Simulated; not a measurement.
Coordination and ¹⁷O quadrupole coupling in Lu2Pt2O7

Cell: a Materials Project structure (computed, not necessarily an observed phase), atoms as given.

```xyz
22
Lattice="0.0000 5.0222 5.0222 5.0222 0.0000 5.0222 5.0222 5.0222 0.0000" Properties=species:S:1:pos:R:3 pbc="T T T"
Lu    3.7666    3.7666    6.2777
Lu    6.2777    6.2777    6.2777
Lu    3.7666    6.2777    3.7666
Lu    6.2777    3.7666    3.7666
Pt    1.2555    1.2555    1.2555
Pt    1.2555    3.7666    3.7666
Pt    3.7666    3.7666    1.2555
Pt    3.7666    1.2555    3.7666
O     4.7164    2.5111    2.5111
O     5.0222    5.0222    7.8390
O     2.2053    5.0222    5.0222
O     2.5111    4.7164    2.5111
O     7.5333    7.5333    7.5333
O     2.5111    0.3058    2.5111
O     2.5111    2.5111    0.3058
O     5.0222    2.2053    5.0222
O     5.0222    5.0222    2.2053
O     5.0222    7.8390    5.0222
O     5.0222    5.0222    5.0222
O     0.3058    2.5111    2.5111
O     2.5111    2.5111    4.7164
O     7.8390    5.0222    5.0222
```

Atoms are numbered from 1 in the order listed; like atoms form one site, named after its first atom.

Method: Kohn–Sham DFT, r2SCAN, plane waves and PAW, scalar-relativistic, 500 eV cutoff, Γ-centred 4×4×4 k-points, Fermi–Dirac smearing 0.02 eV.

Q(¹⁷O) = -25.58 mb.

**Question.** Rank these O sites by |C_Q|, smallest first.
A. O9: 2 Pt at 2.01 Å, 2 Lu at 2.36 Å
B. O13: 4 Lu at 2.17 Å

**Answer.** B (0 MHz, η = –), A (7.44 MHz, η = 0.80).

O13 sits on a cubic site, where every gradient vanishes.

The largest force is 0.3 eV/Å, so the atoms aren't at the calculated equilibrium and relaxing them would move these values. Without spin–orbit coupling the gradients at and beside Lu and Pt can be off by some per cent, at some sites by more.

The run behind this (22 atoms in its input) took 89 s of wall time on one thread of Arm Neoverse V1. The command was `dft run input.yaml --threads 1 --pin off --max-ram 2560MiB --backend cpu --events-out ev --progress --plain --runs-dir out`. The host was shared, and the program was a development build.
